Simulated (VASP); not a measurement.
# A VASP 6.6.1 single-point calculation on MgSe

INCAR

```
EDIFF = 1E-7
NBANDS = 11
LREAL = .FALSE.
GGA = PE
LCHARG = .FALSE.
ISIF = 2
PREC = Accurate
NSW = 0
LWAVE = .FALSE.
ENCUT = 520
NELMIN = 8
ISMEAR = -1
LASPH = .TRUE.
SIGMA = 0.02
IBRION = -1
NELM = 58
```

KPOINTS

```
KPOINTS created by Atomic Simulation Environment
0
Gamma
8 8 8
0 0 0
```

POSCAR

```
Mg Se
 1.0000000000000000
     0.0000000000000000    2.9735406499999999    2.9735406499999999
     3.0291458600999999    0.0000000000000000    2.9735406499999999
     3.0291458600999999    2.9735406499999999    0.0000000000000000
 Mg  Se
   1   1
Cartesian
  0.0000000000000000  0.0000000000000000  0.0000000000000000
  1.5145729300499999  1.4867703249999999  1.4867703249999999
```

The recommended PBE PAW datasets give the neutral cell 8 valence electrons.

Command

```
mpirun -np 1 vasp_std
```

Q: Predict the outcome of this run.

A: It converged. Results: gap between bands v and c on the k mesh 2.54 eV; least direct gap on the k mesh 2.54 eV; pressure 0.2 GPa. Band v is the last that the valence electrons fill when counted band by band, and c is the next.

OSZICAR

```
N       E                     dE             d eps       ncg     rms          rms(c)
DAV:   1     0.247693860998E+02    0.24769E+02   -0.31405E+03  1314   0.560E+02
DAV:   2    -0.601047663170E+01   -0.30780E+02   -0.29428E+02  1551   0.915E+01
DAV:   3    -0.786268966037E+01   -0.18522E+01   -0.18500E+01  1590   0.252E+01
DAV:   4    -0.787561816319E+01   -0.12929E-01   -0.12928E-01  1522   0.253E+00
DAV:   5    -0.787573173758E+01   -0.11357E-03   -0.11357E-03  1623   0.235E-01    0.297E+00
DAV:   6    -0.754775235140E+01    0.32798E+00   -0.69865E-01  1394   0.293E+00    0.179E+00
DAV:   7    -0.751357307571E+01    0.34179E-01   -0.25663E-01  1520   0.192E+00    0.101E+00
DAV:   8    -0.751914926724E+01   -0.55762E-02   -0.14895E-02  1457   0.633E-01    0.370E-01
DAV:   9    -0.751888059280E+01    0.26867E-03   -0.55885E-04  1511   0.112E-01    0.197E-01
DAV:  10    -0.751899486243E+01   -0.11427E-03   -0.57608E-04  1445   0.999E-02    0.275E-02
DAV:  11    -0.751900681860E+01   -0.11956E-04   -0.63985E-05  1529   0.314E-02    0.292E-02
DAV:  12    -0.751900849436E+01   -0.16758E-05   -0.83102E-06  1547   0.122E-02    0.266E-03
DAV:  13    -0.751900854927E+01   -0.54912E-07   -0.14665E-07  1546   0.200E-03
   1 F= -.75190085E+01 E0= -.75190085E+01  d E =-.317301E-11
```

On sound settings PBE gives a gap of 2.54 eV on its mesh and a pressure of 0.2 GPa for the intended cell.

The VASP run behind this (2 atoms in its input) took 29 s on one MPI rank of Intel Xeon Platinum 8488C. The host was shared with other jobs, which can slow a run.
